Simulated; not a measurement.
MgPd across functionals

```
Mg Pd
1.0
     3.16000    0.00000    0.00000
     0.00000    3.16000    0.00000
     0.00000    0.00000    3.16000
Mg Pd
1 1
Direct
  0.00000 0.00000 0.00000
  0.50000 0.50000 0.50000
```

Atoms are numbered in the order listed.

The cell is COD entry 1538006, as deposited and not checked against the literature; nothing was relaxed.

Spin polarisation is left out, and whether a magnetic state lies lower isn't shown here.

One fixed cell is solved with several functionals by LAPW (all electrons), scalar-relativistically. A positive pressure means that the functional wants a larger cell.

Sampling and basis: a Γ-centred 12×12×12 k mesh, Fermi–Dirac smearing of 0.03 eV, basis error target 1 meV/atom, no spin polarisation.

Problem. Order the settings by the pressure that they give at this fixed cell, lowest first.
A. PBE
B. r²SCAN
C. LDA
D. PBEsol

Solution. C (-5.72 GPa), D (-1.80 GPa), B (-0.69 GPa), A (2.37 GPa).

| setting | P (GPa) | lowest level at Γ above −25 eV, from the valence-band top or, without a gap, the Fermi level (eV) |
| --- | --- | --- |
| PBE | 2.37 | -7.61 |
| LDA | -5.72 | -7.62 |
| PBEsol | -1.80 | -7.62 |
| r²SCAN | -0.69 | -7.96 |

Timing: 4 timed runs behind this (inputs of 2 atoms) took 14 to 18 s of wall time each, on one thread of Arm Neoverse V1 (where recorded). Launch command of the longest: `dft run input.yaml --threads 1 --pin off --max-ram 2048MiB --backend cpu --events-out ev --progress --plain --runs-dir out`. Some hosts were shared, so the times are rough. The program was a development build.
